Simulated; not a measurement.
# A series in volume scale on La₃Pb

Free energy against uniform scaling of the volume at fixed shape and fractions; periodic cell, basis, potentials, k mesh and filling as listed. The results are calculated, by an electronic-structure code.

The cell before it is scaled or strained (space group Pm-3m, No. 221):
```
La3Pb
1.0
      5.0733     0.0000     0.0000
      0.0000     5.0733     0.0000
      0.0000     0.0000     5.0733
La Pb
3 1
Direct
  0.50000 0.50000 0.00000
  0.50000 0.00000 0.50000
  0.00000 0.50000 0.50000
  0.00000 0.00000 0.00000
```

Settings of every row: functional PBE; dispersion none; potentials PAW; wave cutoff 500 eV; density cutoff 2000 eV; k mesh 5x5x5; k shift 0x0x0; occupations fermi dirac; smearing width 0.1 eV; spin none.

Limits: coarse k mesh, up to 40 meV an atom off; no spin-orbit coupling, which can matter with elements this heavy; the cell comes from a prototype or a list of computed structures and needn't be the stable phase.

```
row  volume scale  V (Å³/atom)  energy above lowest point (meV/atom)
  1          0.88       28.727                                  89.6
  2          0.92       30.033                                  40.3
  3          0.96       31.339                                  11.7
  4             1       32.645                                     0
  5          1.04        33.95                                     2
  6          1.08       35.256                                     ?
  7          1.12       36.562                                  37.6
```

Question: what energy above lowest point should row 6 give?

Worked fit of energy above lowest point. Take u = (V_r/V)^(2/3) − 1 with V_r = 31.992 Å³ an atom, which is twice the finite (Eulerian) strain; such expansions in the strain, on which the Birch-Murnaghan equation of state is built, carry the rest volume and the bulk modulus. The shown rows have u = 0.0744, 0.04303, 0.01384, -0.01338, -0.03883, -0.08517. Least squares give energy above lowest point = 3.96 + 425.9 × u + 9697 × u² + 688 × u³ meV/atom; a parabola predicts inner rows, each left out in turn, worse (root mean square 0.11 against 0.014 meV/atom). All shown rows lie on it to the printed digit. Its lowest point lies at u = -0.0220, or V = 33.08 Å³ an atom, and the curvature there gives the bulk modulus at fixed shape and fractions, B = (4/9)(1 + u)² E″(u)/V = 39.7 GPa. The withheld row has u = -0.06271, so the fit gives 3.96 + 425.9 × (-0.06271) + 9697 × (-0.06271)² + 688 × (-0.06271)³ = 15.2 meV/atom.

The calculation gave 15.2 meV/atom. The fit meets it to the printed digit.

Timing: 7 timed runs behind this (inputs of 4 atoms) needed 1.3 to 1.8 s of wall time each (median 1.5 s), on one thread of Intel Xeon 6975P-C (Granite Rapids). The hosts were shared, so the times are rough. The program was a development build.
